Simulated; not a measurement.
ZrTiSe4: computed properties

Method: DFT PBEsol, scalar-relativistic, plane waves, PAW.

Settings: cutoff 420 eV, Γ-centred mesh 6×10×6 on the computed 6-atom cell, Gaussian smearing of 0.10 eV; no spin polarisation.

The structure is relaxed at this level of theory with its symmetry kept. Whether it is the stable form of this composition wasn't checked.

```
CELL_PARAMETERS angstrom
6.01353 0.00000 0.00120
0.00000 3.60290 0.00000
0.00105 0.00000 6.24846
ATOMIC_POSITIONS crystal
Zr 0.00000 0.50000 0.50000
Ti 0.00000 0.00000 0.00000
Se 0.26521 0.00000 0.32038
Se 0.73479 0.00000 0.67962
Se 0.25629 0.50000 0.84540
Se 0.74371 0.50000 0.15460
```

Task: Formation energy from the elements' standard states (uncorrected)?

Result: -1.225 eV/atom.

Task: Density of states at the Fermi level?

Result: 0.90 states/eV per cell.

Task: Löwdin character within 0.5 eV of the Fermi level?

Result: Ti 3d 44 %, Se 4p 34 %, Zr 4d 18 %.

Task: Bader charges (e)?

Result: Zr (1 in the cell) 1.80, Ti (1 in the cell) 1.56, Se (2 in the cell) -0.86, Se (2 in the cell) -0.82.

The cell holds layers, and where no dispersion correction was added their binding is poorly described.

A ferromagnetic start lost its moments in a first run, so spin was left out; other magnetic orders weren't tried.

Cost: 1 run of about 3.8 core-minutes, on Arm Neoverse V2 (shared hosts).